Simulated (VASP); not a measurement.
TlCu2S2 (Thalcusite):

```
CELL_PARAMETERS angstrom
-1.88855 1.88855 6.68955
1.88855 -1.88855 6.68955
1.88855 1.88855 -6.68955
ATOMIC_POSITIONS crystal
Tl 0.00000 0.00000 0.00000
Cu 0.25000 0.75000 0.50000
Cu 0.75000 0.25000 0.50000
S 0.64000 0.64000 0.00000
S 0.36000 0.36000 0.00000
```

| Item | Value |
| --- | --- |
| Program | VASP 6.6.1 |
| Task | relaxation of cell and atoms |
| Functional | PBEsol |
| Dispersion | D3 |
| Potentials or basis | VASP PAW PBE potentials, release 64 (Tl_d, Cu, S) |
| Cutoff | 600 eV |
| k mesh | 7 × 7 × 7 |
| Occupations | fermi-dirac, width 0.05 eV |
| Spin | no spin polarisation |

At the start: pressure -6.4 GPa; volume 19.09 Å³/atom.

Where does the relaxation end?

Over 14 steps the energy falls by 41.5 meV/atom and the volume is 17.73 Å³/atom (-7.1 %); space group I4/mmm (No. 139, to 0.05 Å).

The path:
| step | energy change (eV) | largest force (eV/Å) | pressure (GPa) | volume (Å³) |
| --- | --- | --- | --- | --- |
| 1 | 0.0000 | 1.0017 | -6.37 | 95.44 |
| 2 | -0.1648 | 0.3851 | 3.62 | 85.34 |
| 3 | -0.1995 | 0.0766 | 0.20 | 88.04 |
| 4 | -0.1995 | 0.0988 | 0.00 | 88.19 |
| 5 | -0.2027 | 0.0794 | -0.11 | 88.30 |
| 6 | -0.2062 | 0.0485 | 0.00 | 88.48 |
| 7 | -0.2059 | 0.0109 | 0.00 | 88.83 |
| 8 | -0.2072 | 0.0205 | 0.03 | 88.65 |
| 9 | -0.2072 | 0.0184 | -0.06 | 88.66 |
| 10 | -0.2072 | 0.0146 | 0.15 | 88.52 |
| 11 | -0.2072 | 0.0097 | 0.08 | 88.62 |
| 12 | -0.2072 | 0.0112 | 0.05 | 88.63 |
| 13 | -0.2073 | 0.0019 | 0.05 | 88.66 |
| 14 | -0.2073 | 0.0049 | 0.02 | 88.67 |

Final structure:
```xyz
5
Lattice="-1.8264 1.8264 6.6456 1.8264 -1.8264 6.6456 1.8264 1.8264 -6.6456" Properties=species:S:1:pos:R:3 pbc="T T T"
Tl    0.0000    0.0000    0.0000
Cu    1.8264    0.0000    3.3228
Cu    0.0000    1.8264    3.3228
S     0.0000    0.0000    8.5589
S     0.0000    0.0000    4.7323
```

Caveat: the PAW data sets were made with another functional, which shifts forces and pressure a little; the run has no spin polarisation; pairwise dispersion overbinds metals, which lowers pressure and volume.

Time and hardware: the PBEsol+D3 cell relaxation behind this (5 atoms in its input) took 66 min on one MPI rank of Intel Xeon Platinum 8375C (Ice Lake). Command: `mpirun -np 1 vasp_std > vasp.out`. The host was shared with other jobs, which can slow a run.
